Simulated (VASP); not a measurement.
# GaSb (F-43m) in VASP: further runs

The runs below take GaSb through single point, with PBEsol, revPBE+D4, PBE, RPBE+D3(BJ).

Program: VASP 6.6.1. These are calculated values, not measurements. Logs are shortened: lines on timing, memory, paths and dates and some standing lists are left out, and cuts for length are marked.

**What was measured.**

A printed reference work, data compilation reports, for a bulk crystal of GaSb at 4.2 K: band gap 0.811 eV (direct).

The runs below are set against these values where they give the same quantity.

## (1) The cell of the first run

Symmetry: F-43m, No. 216, cubic system. Conventional cell: a = 6.110 Å, b = 6.110 Å, c = 6.110 Å, α = 90.00°, β = 90.00°, γ = 90.00°. Sb (site symmetry -43m) has 4 Ga at 2.65 Å within 3.5 Å. Ga (site symmetry -43m) has 4 Sb at 2.65 Å within 3.5 Å.

## (2) Single point, PBEsol

Contents of INCAR:

```
SYSTEM = GaSb
ALGO = Normal
EDIFF = 1E-7
ENCUT = 520
GGA = PS
ISIF = 2
ISMEAR = -1
LASPH = .True.
LCHARG = .False.
LREAL = .False.
LWAVE = .False.
NBANDS = 16
NELM = 100
PREC = Accurate
SIGMA = 0.05
```

Contents of KPOINTS:

```
k-points
0
Gamma
  8 8 8
  0 0 0
```

Contents of POSCAR:

```
GaSb
1.0
    0.0000000000      3.0551054884      3.0551054884
    3.0551054884      0.0000000000      3.0551054884
    3.0551054884      3.0551054884      0.0000000000
Sb Ga
1 1
Direct
    0.7500000000      0.7500000000      0.7500000000
    0.0000000000      0.0000000000      0.0000000000
```

Potentials or basis: VASP PAW PBE potentials, release 64 (Sb, Ga_d).

Launch:

```bash
> cat potpaw_PBE.64/Sb/POTCAR potpaw_PBE.64/Ga_d/POTCAR > POTCAR
> mpirun -np 1 vasp_std > vasp.out
```

OUTCAR:

```text
SYSTEM = GaSb
   EDIFF = 1E-7
   ENCUT = 520
   GGA = PS
   ISIF = 2
   ISMEAR = -1
   LASPH = .True.
   LREAL = .False.
   NELM = 100
   PREC = Accurate

 ion  position               nearest neighbor table
   1  0.750  0.750  0.750-   2 2.65   2 2.65   2 2.65   2 2.65
   2  0.000  0.000  0.000-   1 2.65   1 2.65   1 2.65   1 2.65

  LATTYP: Found a face centered cubic cell.
 ALAT       =     6.1102109768

  Lattice vectors:

 A1 = (   0.0000000000,   3.0551054884,   3.0551054884)
 A2 = (   3.0551054884,   0.0000000000,   3.0551054884)
 A3 = (   3.0551054884,   3.0551054884,   0.0000000000)

Analysis of symmetry for initial positions (statically):
=====================================================================
 Subroutine PRICEL returns:
 Original cell was already a primitive cell.

 Routine SETGRP: Setting up the symmetry group for a
 face centered cubic supercell.

 Subroutine GETGRP returns: Found 24 space group operations
 (whereof 24 operations were pure point group operations)
 out of a pool of 48 trial point group operations.

The static configuration has the point symmetry T_d .

Analysis of symmetry for dynamics (positions and initial velocities):
=====================================================================
 Subroutine PRICEL returns:
 Original cell was already a primitive cell.

 Routine SETGRP: Setting up the symmetry group for a
 face centered cubic supercell.

 Subroutine GETGRP returns: Found 24 space group operations
 (whereof 24 operations were pure point group operations)
 out of a pool of 48 trial point group operations.

The dynamic configuration has the point symmetry T_d .

 Subroutine INISYM returns: Found 24 space group operations
 (whereof 24 operations are pure point group operations),
 and found     1 'primitive' translations

----------------------------------------------------------------------------------------

                                     Primitive cell

  volume of cell :      57.0307

  direct lattice vectors                    reciprocal lattice vectors
     0.000000000  3.055105488  3.055105488    -0.163660470  0.163660470  0.163660470
     3.055105488  0.000000000  3.055105488     0.163660470 -0.163660470  0.163660470
     3.055105488  3.055105488  0.000000000     0.163660470  0.163660470 -0.163660470

  length of vectors
     4.320571616  4.320571616  4.320571616     0.283468249  0.283468249  0.283468249

[... 73 lines left out ...]
   ICHARG =      2    charge: 1-file 2-atom 10-const
   ISPIN  =      1    spin polarized calculation?
   LNONCOLLINEAR =      F non collinear calculations
   LSORBIT =      F    spin-orbit coupling
   LASPH  =      T    aspherical Exc in radial PAW
   ENCUT  =  520.0 eV  38.22 Ry    6.18 a.u.   8.03  8.03  8.03*2*pi/ulx,y,z
   NELM   =    100;   NELMIN=  2; NELMDL= -5     # of ELM steps
   EDIFF  = 0.1E-06   stopping-criterion for ELM
   LREAL  =      F    real-space projection
   EDIFFG = 0.1E-05   stopping-criterion for IOM
   NSW    =      0    number of steps for IOM
   IBRION =     -1    ionic relax: 0-MD 1-quasi-New 2-CG
   NFREE  =      0    steps in history (QN), initial steepest desc. (CG)
   ISIF   =      2    stress and relaxation
   ISYM   =      2    0-nonsym 1-usesym 2-fastsym
   POTIM  = 0.5000    time-step for ionic-motion
   TEBEG  =    0.0;   TEEND  =   0.0 temperature during run
   PSTRESS=    0.0 pullay stress
   NELECT =      18.0000    total number of electrons
   NUPDOWN=      -1.0000    fix difference up-down
   EMIN   =  10.00;   EMAX   =-10.00  energy-range for DOS
   EFERMI =   0.00;   METHOD = LEGACY
   ISMEAR =    -1;   SIGMA  =   0.05  broadening in eV -4-tet -1-fermi 0-gaus
   EFERMI_NEDOS =   21; number of points for ismear=-14 and -15
   IALGO  =     38    algorithm
   IMIX   =      4    mixing-type and parameters
     AMIX     =   0.40;   BMIX     =  1.00
     AMIX_MAG =   1.60;   BMIX_MAG =  1.00
  volume/ion in A,a.u.               =      28.52       192.43
  Fermi-wavevector in a.u.,A,eV,Ry     =   1.114627  2.106339 16.903780  1.242393
  Thomas-Fermi vector in A             =   2.251224
   LORBIT       =      0    0 simple, 1 ext, 2 COOP (PROOUT), +10 PAW based schemes
   GGA     = PS    functional components
   LHFCALC =     F    Hartree Fock is set to
   AEXX    =    0.0000 exact exchange contribution
   IVDW    =     0    specifies the selected vdW correction
   LEPSILON=     F    determine dielectric tensor
   LRPA    =     F    only Hartree local field effects (RPA)
 non-spin polarized calculation
  energy-cutoff  :      520.00
  volume of cell :       57.03
 maximum number of plane-waves:      1572
   NGX = 17   NGY = 17   NGZ = 17

 number of electron      17.9999985 magnetization

 Free energy of the ion-electron system (eV)
  ---------------------------------------------------
  ext. energy  EPLUGINS =         0.00000000
  ---------------------------------------------------
  free energy    TOTEN  =        -8.14805228 eV

  energy without entropy =       -8.14754622  energy(sigma->0) =       -8.14779925

 E-fermi :   4.8324     XC(G=0):  -9.2824

 val. band max:        4.7888343411   @ k =   0.0000   0.0000   0.0000
 cond. band min:       5.1256126532   @ k =   0.5000   0.0000   0.0000
 fundamental gap:      0.3367783121
 Fermi energy:         4.8324310604

 k-point     1 :       0.0000    0.0000    0.0000
  band No.  band energies     occupation
      1     -10.2350      2.00000
      2     -10.2350      2.00000
      3     -10.2350      2.00000
      4     -10.1841      2.00000
      5     -10.1841      2.00000
      6      -6.7592      2.00000
[... 433 lines left out ...]
      3     -10.2178      2.00000
      4     -10.1873      2.00000
      5     -10.1839      2.00000
      6      -4.7617      2.00000
[... 8 lines left out ...]
     15      14.3343      0.00000
     16      14.8988      0.00000

 [... further k-points ...]
[... 5 lines left out ...]
  --------------------------------------------------------------------------------------
  -------------------------------------------------------------------------------------
  Total        0.0466359      0.0466359      0.0466359      0.0000000      0.0000000     -0.0000000
  in kB        1.3101543      1.3101543      1.3101543      0.0000000      0.0000000     -0.0000000
  external PRESSURE =       1.3101543 kB  Pullay stress =       0.0000000 kB

 VOLUME and BASIS-vectors are now :
 -----------------------------------------------------------------------------
  energy-cutoff  :      520.00
  volume of cell :       57.03
      direct lattice vectors                 reciprocal lattice vectors
     0.000000000  3.055105488  3.055105488    -0.163660470  0.163660470  0.163660470
     3.055105488  0.000000000  3.055105488     0.163660470 -0.163660470  0.163660470
     3.055105488  3.055105488  0.000000000     0.163660470  0.163660470 -0.163660470

 POSITION                                       TOTAL-FORCE (eV/Angst)
 -----------------------------------------------------------------------------------
      4.58266      4.58266      4.58266        -0.000000     -0.000000     -0.000000
      0.00000      0.00000      0.00000         0.000000      0.000000      0.000000
 -----------------------------------------------------------------------------------
    total drift:                               -0.000000     -0.000000     -0.000000

  FREE ENERGIE OF THE ION-ELECTRON SYSTEM (eV)
  ---------------------------------------------------
  free  energy   TOTEN  =        -8.1480522759 eV

  energy  without entropy=       -8.1475462164  energy(sigma->0) =       -8.14779925
```

stdout:

```text
POSCAR found type information on POSCAR SbGa
 POSCAR found :  2 types and       2 ions
 scaLAPACK will be used
 -----------------------------------------------------------------------------
|                                                                             |
|                                                                             |
|     You enforced a specific xc type in the INCAR file but a different       |
|     I HOPE YOU KNOW WHAT YOU ARE DOING!                                     |
|                                                                             |
 -----------------------------------------------------------------------------

 LDA part: xc-table for (Slater+PW92), standard interpolation
 POSCAR, INCAR and KPOINTS ok, starting setup
 FFT: planning ... GRIDC
 FFT: planning ... GRID_SOFT
 FFT: planning ... GRID
 WAVECAR not read
 entering main loop
```

It took 31 s on 1 thread of AMD EPYC 7R13, shared host; peak memory 0.16 GiB.

What came out:

| Property | Result |
| --- | --- |
| Free energy | -8.1481 eV |
| Pressure | 0.1 GPa |

Caveat: the PAW data sets were made with another functional, which shifts forces and pressure a little; spin-orbit coupling is left out, which moves the levels of the heavy elements.

## (3) Single point, revPBE+D4

This run uses another cell than the first one, of 29.20 Å³/atom, 1.024 times its volume.

Contents of INCAR:

```
SYSTEM = GaSb
PREC = Accurate
ENCUT = 520
EDIFF = 1E-7
ISMEAR = -1
SIGMA = 0.05
LREAL = .FALSE.
LASPH = .TRUE.
NELM = 60
ALGO = Normal
ISIF = 2
LWAVE = .FALSE.
LCHARG = .FALSE.
GGA = RE
IVDW = 13
NBANDS = 16
```

Contents of KPOINTS:

```
regular mesh
0
G
  8 8 8
  0 0 0
```

Contents of POSCAR:

```
GaSb
1.0
    0.0000000000      3.0792588685      3.0792588685
    3.0792588685      0.0000000000      3.0792588685
    3.0792588685      3.0792588685      0.0000000000
Sb Ga
1 1
Direct
    0.7500000000      0.7500000000      0.7500000000
    0.0000000000      0.0000000000      0.0000000000
```

Potentials or basis: VASP PAW PBE potentials, release 64 (Sb, Ga_d).

Launch:

```bash
> cat potpaw_PBE.64/Sb/POTCAR potpaw_PBE.64/Ga_d/POTCAR > POTCAR
> mpirun -np 1 vasp_std > vasp.out
```

OUTCAR:

```text
SYSTEM = GaSb
   PREC = Accurate
   ENCUT = 520
   EDIFF = 1E-7
   ISMEAR = -1
   LREAL = .FALSE.
   LASPH = .TRUE.
   NELM = 60
   ISIF = 2
   GGA = RE
   IVDW = 13

 ion  position               nearest neighbor table
   1  0.750  0.750  0.750-   2 2.67   2 2.67   2 2.67   2 2.67
   2  0.000  0.000  0.000-   1 2.67   1 2.67   1 2.67   1 2.67

  LATTYP: Found a face centered cubic cell.
 ALAT       =     6.1585177370

  Lattice vectors:

 A1 = (   0.0000000000,   3.0792588685,   3.0792588685)
 A2 = (   3.0792588685,   0.0000000000,   3.0792588685)
 A3 = (   3.0792588685,   3.0792588685,   0.0000000000)

Analysis of symmetry for initial positions (statically):
=====================================================================
 Subroutine PRICEL returns:
 Original cell was already a primitive cell.

 Routine SETGRP: Setting up the symmetry group for a
 face centered cubic supercell.

 Subroutine GETGRP returns: Found 24 space group operations
 (whereof 24 operations were pure point group operations)
 out of a pool of 48 trial point group operations.

The static configuration has the point symmetry T_d .

Analysis of symmetry for dynamics (positions and initial velocities):
=====================================================================
 Subroutine PRICEL returns:
 Original cell was already a primitive cell.

 Routine SETGRP: Setting up the symmetry group for a
 face centered cubic supercell.

 Subroutine GETGRP returns: Found 24 space group operations
 (whereof 24 operations were pure point group operations)
 out of a pool of 48 trial point group operations.

The dynamic configuration has the point symmetry T_d .

 Subroutine INISYM returns: Found 24 space group operations
 (whereof 24 operations are pure point group operations),
 and found     1 'primitive' translations

----------------------------------------------------------------------------------------

                                     Primitive cell

  volume of cell :      58.3941
[... 108 lines left out ...]
     AMIX     =   0.40;   BMIX     =  1.00
     AMIX_MAG =   1.60;   BMIX_MAG =  1.00
  volume/ion in A,a.u.               =      29.20       197.03
  Fermi-wavevector in a.u.,A,eV,Ry     =   1.105884  2.089817 16.639637  1.222979
  Thomas-Fermi vector in A             =   2.242377
   LORBIT       =      0    0 simple, 1 ext, 2 COOP (PROOUT), +10 PAW based schemes
   GGA     = RE    functional components
   LHFCALC =     F    Hartree Fock is set to
   AEXX    =    0.0000 exact exchange contribution
   IVDW    =    13    specifies the selected vdW correction
   LEPSILON=     F    determine dielectric tensor
   LRPA    =     F    only Hartree local field effects (RPA)
 non-spin polarized calculation
  energy-cutoff  :      520.00
  volume of cell :       58.39
 maximum number of plane-waves:      1591
   NGX = 17   NGY = 17   NGZ = 17

 number of electron      17.9999997 magnetization

 Free energy of the ion-electron system (eV)
  ---------------------------------------------------
  ext. energy  EPLUGINS =         0.00000000
  ---------------------------------------------------
  free energy    TOTEN  =        -6.77938677 eV

  energy without entropy =       -6.77888103  energy(sigma->0) =       -6.77913390

 E-fermi :   4.8015     XC(G=0):  -8.8773

 val. band max:        4.7500739689   @ k =   0.0000   0.0000   0.0000
 cond. band min:       5.1724507264   @ k =   0.5000   0.0000   0.0000
 fundamental gap:      0.4223767575
 Fermi energy:         4.8014754045

 k-point     1 :       0.0000    0.0000    0.0000
  band No.  band energies     occupation
      1     -10.2493      2.00000
      2     -10.2493      2.00000
      3     -10.2493      2.00000
      4     -10.2027      2.00000
      5     -10.2027      2.00000
      6      -6.5655      2.00000
[... 433 lines left out ...]
      3     -10.2337      2.00000
      4     -10.2054      2.00000
      5     -10.2024      2.00000
      6      -4.6521      2.00000
[... 8 lines left out ...]
     15      14.4516      0.00000
     16      14.8843      0.00000

 [... further k-points ...]

------------------------ aborting loop because EDIFF is reached ----------------------------------------

  DFT-D4 for vdW energy calculation

  Edisp (eV):   -1.29382

  FORCE on cell =-STRESS in cart. coord.  units (eV):
  Direction    XX          YY          ZZ          XY          YZ          ZX
  --------------------------------------------------------------------------------------
  -------------------------------------------------------------------------------------
  Total      -0.54363    -0.54363    -0.54363    -0.00000    -0.00000    -0.00000
  in kB     -14.91567   -14.91567   -14.91567    -0.00000    -0.00000    -0.00000
  external pressure =      -14.92 kB  Pullay stress =        0.00 kB

 VOLUME and BASIS-vectors are now :
 -----------------------------------------------------------------------------
  energy-cutoff  :      520.00
  volume of cell :       58.39
      direct lattice vectors                 reciprocal lattice vectors
     0.000000000  3.079258869  3.079258869    -0.162376735  0.162376735  0.162376735
     3.079258869  0.000000000  3.079258869     0.162376735 -0.162376735  0.162376735
     3.079258869  3.079258869  0.000000000     0.162376735  0.162376735 -0.162376735

 POSITION                                       TOTAL-FORCE (eV/Angst)
 -----------------------------------------------------------------------------------
      4.61889      4.61889      4.61889        -0.000000     -0.000000     -0.000000
      0.00000      0.00000      0.00000         0.000000      0.000000      0.000000
 -----------------------------------------------------------------------------------
    total drift:                               -0.000002     -0.000002     -0.000002

  FREE ENERGIE OF THE ION-ELECTRON SYSTEM (eV)
  ---------------------------------------------------
  free  energy   TOTEN  =        -8.0732035674 eV

  energy  without entropy=       -8.0726978290  energy(sigma->0) =       -8.07295070
```

OSZICAR:

```text
N       E                     dE             d eps       ncg     rms          rms(c)
DAV:   1     0.837843514973E+02    0.83784E+02   -0.85816E+03   936   0.138E+03
DAV:   2    -0.203566762742E+00   -0.83988E+02   -0.80667E+02  1072   0.303E+02
DAV:   3    -0.668663908708E+01   -0.64831E+01   -0.64670E+01  1096   0.656E+01
DAV:   4    -0.680296134965E+01   -0.11632E+00   -0.11631E+00  1192   0.977E+00
DAV:   5    -0.680564951448E+01   -0.26882E-02   -0.26881E-02  1136   0.133E+00    0.316E+00
DAV:   6    -0.677904040271E+01    0.26609E-01   -0.57008E-02  1392   0.367E+00    0.192E+00
DAV:   7    -0.677613604230E+01    0.29044E-02   -0.36792E-02  1064   0.158E+00    0.347E-01
DAV:   8    -0.677833861035E+01   -0.22026E-02   -0.48584E-03  1192   0.758E-01    0.763E-02
DAV:   9    -0.677924129359E+01   -0.90268E-03   -0.11700E-03  1072   0.228E-01    0.333E-02
DAV:  10    -0.677935828515E+01   -0.11699E-03   -0.14346E-04  1192   0.642E-02    0.952E-03
DAV:  11    -0.677938409697E+01   -0.25812E-04   -0.47632E-05  1064   0.509E-02    0.645E-03
DAV:  12    -0.677938711114E+01   -0.30142E-05   -0.72085E-06  1176   0.154E-02    0.252E-03
DAV:  13    -0.677938670014E+01    0.41100E-06   -0.27080E-07  1024   0.279E-03    0.303E-04
DAV:  14    -0.677938677182E+01   -0.71687E-07   -0.50370E-08   928   0.122E-03
   1 F= -.80732036E+01 E0= -.80729507E+01  d E =-.505738E-03
```

stdout:

```text
POSCAR found type information on POSCAR SbGa
 POSCAR found :  2 types and       2 ions
 scaLAPACK will be used
 -----------------------------------------------------------------------------
|                                                                             |
|                                                                             |
|     You enforced a specific xc type in the INCAR file but a different       |
|     I HOPE YOU KNOW WHAT YOU ARE DOING!                                     |
|                                                                             |
 -----------------------------------------------------------------------------

 LDA part: xc-table for (Slater+PW92), standard interpolation
 POSCAR, INCAR and KPOINTS ok, starting setup
 FFT: planning ... GRIDC
 FFT: planning ... GRID_SOFT
 FFT: planning ... GRID
 WAVECAR not read
 entering main loop
```

Wall time 14 s (1 thread of Intel Xeon Platinum 8488C (Sapphire Rapids), shared host); peak memory 0.19 GiB.

Results:

| Property | Result |
| --- | --- |
| Free energy | -8.0732 eV |
| Pressure | -1.5 GPa |
| Band gap on the k mesh | zero (filled and empty bands touch) |
| Dispersion energy per atom | -0.647 eV |

Levels at points of the mesh, in eV from the Fermi level:
```csv
k point,band 7,band 8,band 9,band 10,band 11,band 12
"(0.00, 0.00, 0.00)",-0.08,-0.05,-0.05,-0.05,2.74,2.74
"(0.50, 0.00, 0.00)",-6.29,-1.17,-1.17,0.37,3.71,3.71
"(0.50, 0.50, 0.00)",-6.75,-2.55,-2.55,0.93,1.31,8.53
```

Caveat: the PAW data sets were made with another functional, which shifts forces and pressure a little; spin-orbit coupling is left out, which moves the levels of the heavy elements; pairwise dispersion overbinds metals, which lowers pressure and volume.

(Continued in part 2 of 2.)
